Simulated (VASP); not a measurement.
# BaO2 (I4/mmm) in VASP: single point with r2SCAN

Aim: the single point of BaO2 with r2SCAN.

Program: VASP 6.6.1. These are calculated values, not measurements. Logs are shortened: lines on timing, memory, paths and dates and some standing lists are left out, and cuts for length are marked.

## Step 1: The crystal as given

The structure is tetragonal, space group I4/mmm (No. 139). The conventional cell has a = 3.802 Å, b = 3.802 Å, c = 6.779 Å, α = 90.00°, β = 90.00°, γ = 90.00°. Around Ba (site symmetry 4/mmm) lie 10 O at 2.65 to 2.79 Å. O (site symmetry 4mm) is surrounded by 1 O at 1.48 Å.

## Step 2: Single point, r2SCAN

File POSCAR:

```
BaO2
1.0
   -1.9008000000      1.9008000000      3.3893000000
    1.9008000000     -1.9008000000      3.3893000000
    1.9008000000      1.9008000000     -3.3893000000
Ba O
1 2
Direct
    0.0000000000      0.0000000000      0.0000000000
    0.3907000000      0.3907000000      0.0000000000
    0.6093000000      0.6093000000      0.0000000000
```

File INCAR.step1:

```
SYSTEM = BaO2
ALGO     = Normal         ! electronic algorithm
EDIFF    = 1E-4           ! SCF threshold, eV
ENCUT    = 520            ! plane-wave cutoff, eV
GGA      = PE             ! functional
ISMEAR   = 0              ! smearing method
LASPH    = .TRUE.         ! aspherical terms in the spheres
LCHARG   = .FALSE.        ! write CHGCAR
LREAL    = .FALSE.        ! projectors in reciprocal space
LWAVE    = .TRUE.         ! write WAVECAR
NBANDS   = 18             ! bands
NELM     = 100            ! most SCF steps
PREC     = Accurate       ! precision mode
SIGMA    = 0.05           ! smearing width, eV
```

File INCAR.step2:

```
SYSTEM = BaO2
ALGO     = Normal         ! electronic algorithm
EDIFF    = 1E-6           ! SCF threshold, eV
ENCUT    = 520            ! plane-wave cutoff, eV
ISIF     = 2              ! what is computed and relaxed
ISMEAR   = 0              ! smearing method
ISTART   = 1            
LASPH    = .TRUE.         ! aspherical terms in the spheres
LCHARG   = .FALSE.        ! write CHGCAR
LMIXTAU  = .TRUE.       
LREAL    = .FALSE.        ! projectors in reciprocal space
LWAVE    = .FALSE.        ! write WAVECAR
METAGGA  = R2SCAN         ! meta-GGA
NBANDS   = 18             ! bands
NELM     = 100            ! most SCF steps
PREC     = Accurate       ! precision mode
SIGMA    = 0.05           ! smearing width, eV
```

File KPOINTS:

```
k-points
0
G
  8 8 8
  0 0 0
```

Potentials or basis: VASP PAW PBE potentials, release 64 (Ba_sv, O).

The run is started by

```sh
cat potpaw_PBE.64/Ba_sv/POTCAR potpaw_PBE.64/O/POTCAR > POTCAR
cp INCAR.step1 INCAR
mpirun -np 1 vasp_std > vasp.out
cp INCAR.step2 INCAR
mpirun -np 1 vasp_std > vasp.out
```

OUTCAR:

```text
SYSTEM = BaO2
   EDIFF = 1E-6
   ENCUT = 520
   ISIF = 2
   ISMEAR = 0
   ISTART = 1
   LASPH = .TRUE.
   LREAL = .FALSE.
   METAGGA = R2SCAN
   NELM = 100
   PREC = Accurate

 ion  position               nearest neighbor table
   1  0.000  0.000  0.000-   2 2.65   3 2.65   3 2.79   3 2.79   3 2.79   2 2.79   2 2.79   2 2.79
                             3 2.79   2 2.79
   2  0.391  0.391  0.000-   3 1.48   1 2.65   1 2.79   1 2.79   1 2.79   1 2.79
   3  0.609  0.609  0.000-   2 1.48   1 2.65   1 2.79   1 2.79   1 2.79   1 2.79

  LATTYP: Found a body centered tetragonal cell.
 ALAT       =     3.8016000000
 C/A-ratio  =     1.7830913300

  Lattice vectors:

 A1 = (  -1.9008000000,   1.9008000000,   3.3893000000)
 A2 = (   1.9008000000,  -1.9008000000,   3.3893000000)
 A3 = (   1.9008000000,   1.9008000000,  -3.3893000000)

Analysis of symmetry for initial positions (statically):
=====================================================================
 Subroutine PRICEL returns:
 Original cell was already a primitive cell.

 Routine SETGRP: Setting up the symmetry group for a
 body centered tetragonal supercell.

 Subroutine GETGRP returns: Found 16 space group operations
 (whereof 16 operations were pure point group operations)
 out of a pool of 16 trial point group operations.

The static configuration has the point symmetry D_4h.

Analysis of symmetry for dynamics (positions and initial velocities):
=====================================================================
 Subroutine PRICEL returns:
 Original cell was already a primitive cell.

 Routine SETGRP: Setting up the symmetry group for a
 body centered tetragonal supercell.

 Subroutine GETGRP returns: Found 16 space group operations
 (whereof 16 operations were pure point group operations)
 out of a pool of 16 trial point group operations.

The dynamic configuration has the point symmetry D_4h.

 Subroutine INISYM returns: Found 16 space group operations
 (whereof 16 operations are pure point group operations),
 and found     1 'primitive' translations

----------------------------------------------------------------------------------------

                                     Primitive cell

  volume of cell :      48.9827

  direct lattice vectors                    reciprocal lattice vectors
    -1.900800000  1.900800000  3.389300000     0.000000000  0.263047138  0.147523087
     1.900800000 -1.900800000  3.389300000     0.263047138  0.000000000  0.147523087
     1.900800000  1.900800000 -3.389300000     0.263047138  0.263047138  0.000000000

  length of vectors
     4.325902885  4.325902885  4.325902885     0.301590547  0.301590547  0.372004830

  position of ions in fractional coordinates (direct lattice)
     0.000000000  0.000000000  0.000000000
     0.390700000  0.390700000  0.000000000
     0.609300000  0.609300000  0.000000000

  ion indices of the primitive-cell ions
   primitive index   ion index
                 1           1
                 2           2
                 3           3

----------------------------------------------------------------------------------------

 KPOINTS: k-points

Automatic generation of k-mesh.
 Grid dimensions read from file:
 generate k-points for:    8    8    8

 Generating k-lattice:

  Cartesian coordinates                     Fractional coordinates (reciprocal lattice)
     0.000000000  0.032880892  0.018440386     0.125000000  0.000000000  0.000000000
     0.032880892  0.000000000  0.018440386     0.000000000  0.125000000  0.000000000
     0.032880892  0.032880892  0.000000000     0.000000000  0.000000000  0.125000000

  Length of vectors
     0.037698818  0.037698818  0.046500604

  Shift w.r.t. Gamma in fractional coordinates (k-lattice)
     0.000000000  0.000000000  0.000000000

 Subroutine IBZKPT returns following result:
 ===========================================

 Found     59 irreducible k-points:

 Following reciprocal coordinates:
            Coordinates               Weight
  0.000000  0.000000  0.000000      1.000000
  0.125000  0.000000  0.000000      8.000000
  0.250000  0.000000  0.000000      8.000000
  0.375000  0.000000  0.000000      8.000000
  0.500000  0.000000  0.000000      4.000000
  0.125000  0.125000  0.000000      8.000000
[... 16 lines left out ...]
  0.250000  0.125000  0.125000     16.000000
  0.375000  0.125000  0.125000      8.000000
 [... further k-points ...]
   k-points           NKPTS =     59   k-points in BZ     NKDIM =     59   number of bands    NBANDS=     18
   number of dos      NEDOS =    301   number of ions     NIONS =      3
   total plane-waves  NPLWV =  32768
   dimension x,y,z NGX =    32 NGY =   32 NGZ =   32
   dimension x,y,z NGXF=    64 NGYF=   64 NGZF=   64
   ions per type =               1   2
   NGX,Y,Z   is equivalent  to a cutoff of  12.30, 12.30, 12.30 a.u.
   NGXF,Y,Z  is equivalent  to a cutoff of  24.60, 24.60, 24.60 a.u.
 SYSTEM =  BaO2
   PREC   = accura    normal or accurate (medium, high low for compatibility)
   ISTART =      1    job   : 0-new  1-cont  2-samecut
   ICHARG =      0    charge: 1-file 2-atom 10-const
   ISPIN  =      1    spin polarized calculation?
   LNONCOLLINEAR =      F non collinear calculations
   LSORBIT =      F    spin-orbit coupling
   LASPH  =      T    aspherical Exc in radial PAW
   ENCUT  =  520.0 eV  38.22 Ry    6.18 a.u.   8.04  8.04  8.04*2*pi/ulx,y,z
   NELM   =    100;   NELMIN=  2; NELMDL=  0     # of ELM steps
   EDIFF  = 0.1E-05   stopping-criterion for ELM
   LREAL  =      F    real-space projection
   EDIFFG = 0.1E-04   stopping-criterion for IOM
   NSW    =      0    number of steps for IOM
   IBRION =     -1    ionic relax: 0-MD 1-quasi-New 2-CG
   NFREE  =      0    steps in history (QN), initial steepest desc. (CG)
   ISIF   =      2    stress and relaxation
   ISYM   =      2    0-nonsym 1-usesym 2-fastsym
   POTIM  = 0.5000    time-step for ionic-motion
   TEBEG  =    0.0;   TEEND  =   0.0 temperature during run
   PSTRESS=    0.0 pullay stress
   NELECT =      22.0000    total number of electrons
   NUPDOWN=      -1.0000    fix difference up-down
   EMIN   =  10.00;   EMAX   =-10.00  energy-range for DOS
   EFERMI =   0.00;   METHOD = LEGACY
   ISMEAR =     0;   SIGMA  =   0.05  broadening in eV -4-tet -1-fermi 0-gaus
   EFERMI_NEDOS =   21; number of points for ismear=-14 and -15
   IALGO  =     38    algorithm
   IMIX   =      4    mixing-type and parameters
     AMIX     =   0.40;   BMIX     =  1.00
     AMIX_MAG =   1.60;   BMIX_MAG =  1.00
  volume/ion in A,a.u.               =      16.33       110.18
  Fermi-wavevector in a.u.,A,eV,Ry     =   1.253723  2.369192 21.385913  1.571820
  Thomas-Fermi vector in A             =   2.387562
   LORBIT       =      0    0 simple, 1 ext, 2 COOP (PROOUT), +10 PAW based schemes
   METAGGA = R2SCAN    functional components
   LHFCALC =     F    Hartree Fock is set to
   AEXX    =    0.0000 exact exchange contribution
   IVDW    =     0    specifies the selected vdW correction
   LEPSILON=     F    determine dielectric tensor
   LRPA    =     F    only Hartree local field effects (RPA)
 non-spin polarized calculation
 Gauss-broadening in eV      SIGMA  =   0.05
  energy-cutoff  :      520.00
  volume of cell :       48.98
 maximum number of plane-waves:      1331
   NGX = 17   NGY = 17   NGZ = 17

 number of electron      21.9999997 magnetization

 Free energy of the ion-electron system (eV)
  ---------------------------------------------------
  ext. energy  EPLUGINS =         0.00000000
  ---------------------------------------------------
  free energy    TOTEN  =       -44.51241828 eV

  energy without entropy =      -44.51241828  energy(sigma->0) =      -44.51241828

 E-fermi :   2.4487     XC(G=0): -10.5767

 val. band max:        2.1881382413   @ k =   0.5000   0.5000   0.5000
 cond. band min:       4.7806537036   @ k =   0.5000   0.5000   0.5000
 fundamental gap:      2.5925154623
 Fermi energy:         2.4486983129

 k-point     1 :       0.0000    0.0000    0.0000
  band No.  band energies     occupation
      1     -24.8209      2.00000
      2     -19.4650      2.00000
      3     -13.0129      2.00000
      4      -9.0681      2.00000
      5      -9.0599      2.00000
      6      -9.0599      2.00000
[... 10 lines left out ...]
     17      10.6812      0.00000
     18      10.6812      0.00000

 k-point     2 :       0.1250    0.0000    0.0000
  band No.  band energies     occupation
      1     -24.7774      2.00000
      2     -19.5255      2.00000
      3     -13.0384      2.00000
      4      -9.1515      2.00000
      5      -9.1052      2.00000
      6      -9.0334      2.00000
[... 10 lines left out ...]
     17      10.6030      0.00000
     18      10.7036      0.00000

 k-point     3 :       0.2500    0.0000    0.0000
  band No.  band energies     occupation
      1     -24.6679      2.00000
      2     -19.6761      2.00000
      3     -13.0995      2.00000
      4      -9.3352      2.00000
      5      -9.2082      2.00000
      6      -8.9664      2.00000
[... 10 lines left out ...]
     17      11.3216      0.00000
     18      11.5943      0.00000

 k-point     4 :       0.3750    0.0000    0.0000
  band No.  band energies     occupation
      1     -24.5514      2.00000
      2     -19.8346      2.00000
      3     -13.1604      2.00000
      4      -9.4993      2.00000
      5      -9.3032      2.00000
      6      -8.8944      2.00000
[... 375 lines left out ...]
      4      -9.5971      2.00000
      5      -9.2897      2.00000
      6      -9.1609      2.00000
[... 10 lines left out ...]
     17      11.8717      0.00000
     18      12.2692      0.00000

 k-point    23 :       0.2500    0.1250    0.1250
  band No.  band energies     occupation
      1     -24.4854      2.00000
      2     -19.8106      2.00000
      3     -13.1503      2.00000
      4      -9.7637      2.00000
      5      -9.4582      2.00000
      6      -9.4060      2.00000
[... 10 lines left out ...]
     17      12.6632      0.00000
     18      13.2632      0.00000

 k-point    24 :       0.3750    0.1250    0.1250
  band No.  band energies     occupation
      1     -24.4478      2.00000
      2     -19.8420      2.00000
      3     -13.1572      2.00000
      4      -9.7942      2.00000
      5      -9.5915      2.00000
      6      -9.4736      2.00000
[... 10 lines left out ...]
     17      13.3514      0.00000
     18      13.9700      0.00000

 [... further k-points ...]

------------------------ aborting loop because EDIFF is reached ----------------------------------------

  FORCE on cell =-STRESS in cart. coord.  units (eV):
  Direction    XX          YY          ZZ          XY          YZ          ZX
  --------------------------------------------------------------------------------------
  -------------------------------------------------------------------------------------
  Total        0.8496127      0.8496127      1.4239015      0.0000000     -0.0000000      0.0000000
  in kB       27.7900111     27.7900111     46.5744452      0.0000000     -0.0000000      0.0000000
  external PRESSURE =      34.0514891 kB  Pullay stress =       0.0000000 kB

 VOLUME and BASIS-vectors are now :
 -----------------------------------------------------------------------------
  energy-cutoff  :      520.00
  volume of cell :       48.98
      direct lattice vectors                 reciprocal lattice vectors
    -1.900800000  1.900800000  3.389300000     0.000000000  0.263047138  0.147523087
     1.900800000 -1.900800000  3.389300000     0.263047138  0.000000000  0.147523087
     1.900800000  1.900800000 -3.389300000     0.263047138  0.263047138  0.000000000

 POSITION                                       TOTAL-FORCE (eV/Angst)
 -----------------------------------------------------------------------------------
      0.00000      0.00000      0.00000         0.000000      0.000000      0.000000
      0.00000      0.00000      2.64840         0.000000      0.000000     -0.177839
      0.00000      0.00000      4.13020        -0.000000     -0.000000      0.177839
 -----------------------------------------------------------------------------------
    total drift:                                0.000000      0.000000     -0.000000

  FREE ENERGIE OF THE ION-ELECTRON SYSTEM (eV)
  ---------------------------------------------------
  free  energy   TOTEN  =       -44.5124182760 eV

  energy  without entropy=      -44.5124182760  energy(sigma->0) =      -44.51241828
```

Wall time 56 s (1 thread of Intel Xeon 6975P-C (Granite Rapids), shared host); peak memory 0.21 GiB.

Results:

* Free energy: -44.5124 eV
* Pressure: 3.4 GPa
* Largest force: 0.178 eV/Å
* Band gap on the k mesh: 2.59 eV, direct

Forces on the atoms (eV/Å):
```
Ba   0.000  0.000  0.000
O    0.000  0.000 -0.178
O    0.000  0.000  0.178
```

Caveat: the PAW data sets were made with another functional, which shifts forces and pressure a little; spin-orbit coupling is left out, which moves the levels of the heavy elements. A k mesh can miss the band edges.
